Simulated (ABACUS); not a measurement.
MnBr2 under changes of volume

One of the cells (26.075 Å³/atom); the others are scaled copies at fixed shape and fractional positions:

```
Br Mn
1.0
     3.82000    0.00000    0.00000
    -1.91000    3.30822    0.00000
     0.00000    0.00000    6.19000
Br Mn
2 1
Direct
  0.66667 0.33333 0.75000
  0.33333 0.66667 0.25000
  0.00000 0.00000 0.00000
```

- Program: ABACUS 3.10.1
- Functional: PBE
- Potentials or basis: PseudoDojo NC SR 0.4.1 PBE standard
- Cutoff: 1320 eV
- Density cutoff: 5279 eV
- Basis: plane waves
- k mesh: 8 × 8 × 5
- Occupations: fermi-dirac, width 0.05 eV
- Spin: collinear spin, ferromagnetic start
- Starting moments: [0.0, 0.0, 4.0] μB

```tsv
volume (Å³/atom)	energy over the lowest point (meV/atom)	pressure (GPa)	gap on the mesh (eV)	largest force (eV/Å)
24.511	30.16	4.5	1.33	0.155
25.032	17.36	3.3	1.42	0.025
25.554	8.31	2.2	1.50	0.097
26.075	?	?	?	?
26.597	0.00	0.4	1.64	0.312
27.118	0.09	-0.4	1.71	0.407
27.640	2.62	-1.1	1.77	0.495
```

What does the run at 26.075 Å³/atom give?

Energy over the lowest point 2.64 meV/atom; pressure 1.3 GPa; gap on the mesh 1.57 eV; largest force 0.209 eV/Å.

Worked out: A Birch-Murnaghan fit of order 3 (a polynomial in V^(-2/3)) to the other rows has its minimum at 26.84 Å³/atom with B0 = V·E''(V) = 41 GPa and B' = 4.5 at fixed shape and positions, which overstates the stiffness. It gives 2.64 meV/atom at 26.075 Å³/atom, against the run's 2.64, and -dE/dV = 1.3 GPa, against 1.3. A straight line through the other rows of the gap, of slope 3.64 eV per unit of ln V, gives 1.57 eV, against the run's 1.57.

Energies are extrapolated to zero smearing.

Caveats: an odd mesh through Γ misses points on the zone boundary, where band edges often lie; the cell's inner coordinates are idealised or old, which leaves forces on the atoms; this functional lacks dispersion, which binds the layers, so the pressure and a relaxed spacing across them are unreliable. Spin-orbit coupling on Br is left out.

Cost: 7 timed runs behind this (PBE equation of state; inputs of 3 atoms) took 25 to 31 s of wall time each (median 30 s), on 4 MPI ranks of AMD EPYC 9R45 (Zen 5). Launch command: `OMP_NUM_THREADS=1 mpirun -np 4 abacus > log`. The hosts were shared, so the times are rough.
